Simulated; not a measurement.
# CdTe: equation of state

One table from this session's results is given with a row withheld; the runs are named, their logs left out.

Computed with an electronic-structure code (DFT PBEsol, scalar-relativistic, unless a step's input says otherwise).

## The structure to begin with

The structure is trigonal, space group P3_121 (No. 152). Conventional cell: a = 4.625 Å, b = 4.625 Å, c = 10.500 Å, α = 90.00°, β = 90.00°, γ = 120.00°. Cd (site symmetry 2) is surrounded by 4 Te at 2.89 to 2.91 Å. Around Te (site symmetry 2) lie 4 Cd at 2.89 to 2.91 Å.

Coordinates:

```
Cd Te
1.0
     4.62467    0.00000    0.00000
    -2.31233    4.00508    0.00000
     0.00000    0.00000   10.49998
Cd Te
3 3
Direct
  0.00000 0.49363 0.66667
  0.50637 0.50637 0.00000
  0.49363 0.00000 0.33333
  0.00000 0.49712 0.16667
  0.50288 0.50288 0.50000
  0.49712 0.00000 0.83333
```

Atoms are numbered in the order of the input: Cd1, Cd2, Cd3, Te4, Te5, Te6.

The first run:

input.yaml

```yaml
crystal:
  lattice:
    - [4.5621652636, 0.0, 0.0]
    - [-2.2810826318, 3.9509510146, 0.0]
    - [0.0, 0.0, 10.3580670366]
  atoms:
    - { symbol: Cd, position: [0.0, 0.493627, 0.6666666667] }
    - { symbol: Cd, position: [0.506373, 0.506373, 0.0] }
    - { symbol: Cd, position: [0.493627, 0.0, 0.3333333333] }
    - { symbol: Te, position: [0.0, 0.497123, 0.1666666667] }
    - { symbol: Te, position: [0.502877, 0.502877, 0.5] }
    - { symbol: Te, position: [0.497123, 0.0, 0.8333333333] }
kpoints:
  mp_grid: { grid: [9, 9, 4] }
  band_path:
    path:
      - [0.0, 0.0, 0.0]
      - [0.5, 0.0, 0.0]
      - [0.3333333333, 0.3333333333, 0.0]
      - [0.0, 0.0, 0.0]
      - [0.0, 0.0, 0.5]
      - [0.5, 0.0, 0.5]
      - [0.3333333333, 0.3333333333, 0.5]
      - [0.0, 0.0, 0.5]
      - [0.5, 0.0, 0.5]
    npoints: 5
scf:
  occupations: { method: fermi_dirac, width: 0.03 }
hamiltonian:
  xc: pbesol
  pseudopotentials: { kind: all_electron, lapw: { basis_error: 0.0005 } }
output:
  forces: true
  stress: true
  eigenvalues: true
```

Command:

```sh
> dft run input.yaml --threads 2 --pin off --max-ram 8192MiB --backend cpu --events-out ev --progress --plain --runs-dir out
```

Among the steps run: Volume × 0.96, LAPW; Volume × 0.96, PAW; Volume × 0.96, crystal datasets; Volume × 0.99, LAPW; Volume × 0.99, PAW; Volume × 0.99, crystal datasets; Volume × 1.02, LAPW; Volume × 1.02, PAW; Volume × 1.02, crystal datasets; Volume × 1.06, LAPW; Volume × 1.06, PAW; Volume × 1.06, crystal datasets.

One of the session's tables, all rows but one given; the rest of the session is left out.

It belongs to the step «The equation of state». 

```
          method  volume (Å³/atom)  pressure (GPa)  largest force (eV/Å)
            LAPW            31.117           -1.15                 0.004
            LAPW            32.090           -2.32                 0.009
            LAPW            33.062           -3.30                 0.015
            LAPW            34.359           -4.34                 0.021
             PAW            31.117           -1.16                 0.004
             PAW            32.090               ?                     ?
             PAW            33.062           -3.31                 0.015
             PAW            34.359           -4.35                 0.021
crystal datasets            31.117           -1.15                 0.004
crystal datasets            32.090           -2.32                 0.009
crystal datasets            33.062           -3.30                 0.015
crystal datasets            34.359           -4.34                 0.021
```

**Question.** Estimate the row for PAW, 32.090.

The run gave: pressure (GPa): -2.33; largest force (eV/Å): 0.009. In the column «pressure (GPa)» it lies between crystal datasets, 33.062 (-3.30) and LAPW, 32.090 (-2.32).

Limits of these values: Warnings in the runs' records: gradients without spin orbit, crystal datasets made.

Time and hardware: 12 timed runs behind this (inputs of 6 atoms) took 14 s to 2.1 min of wall time each (median 25 s), on 2 threads of Intel Xeon Platinum 8488C (Sapphire Rapids). The hosts were shared, so the times are rough. The program was a development build.
